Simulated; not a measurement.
LuSi2Rh2:

```
CELL_PARAMETERS angstrom
-2.00250 2.00250 4.91500
2.00250 -2.00250 4.91500
2.00250 2.00250 -4.91500
ATOMIC_POSITIONS crystal
Lu 0.00000 0.00000 0.00000
Rh 0.25000 0.75000 0.50000
Rh 0.75000 0.25000 0.50000
Si 0.63800 0.63800 0.00000
Si 0.36200 0.36200 0.00000
```

Base run:

```yaml
Program: an electronic-structure code
Functional: PBEsol
Potentials_or_basis: built-in PAW
Cutoff: "420 eV (not typed: the program's choice for these potentials)"
k_mesh: 7 × 7 × 7
Occupations: fermi-dirac, width 0.05 eV
Spin: spin-orbit coupling, no magnetisation
```

Its results: band gap on the k mesh none (metal or under the smearing width); pressure 6.1 GPa; largest force 3.240 eV/Å.

**Question.** After a change of settings the same cell gave: band gap on the k mesh none (metal or under the smearing width); pressure 11.8 GPa; largest force 3.479 eV/Å. Which change was it?
A. k mesh from 7 × 7 × 7 to 9 × 9 × 9; spin from spin-orbit coupling, no magnetisation to no spin polarisation; potential files from those of the base run to others of the same set
B. functional from PBEsol to PBE
C. functional from PBEsol to LDA

**Answer.** B.

PBE binds less tightly than PBEsol, so the same cell stands under more pressure.

Caveats: forces of over 1 eV/Å show positions far from the minimum, so gaps and moduli don't describe the material at rest; the PAW data sets come from PBE, with cores solved anew for the run's functional, which leaves a small shift of forces and pressure (some runs).

Wall times with 5 atoms in the input: PBEsol band structure, 5.2 s; PBEsol band structure with spin-orbit coupling, 63 s; PBE band structure with spin-orbit coupling, 63 s; LDA band structure with spin-orbit coupling, 73 s. They ran on 2 threads of AMD EPYC 9R45 (Zen 5). The times give a sense of scale, and aren't a controlled comparison. The hosts were shared with other jobs. The program was a development build.
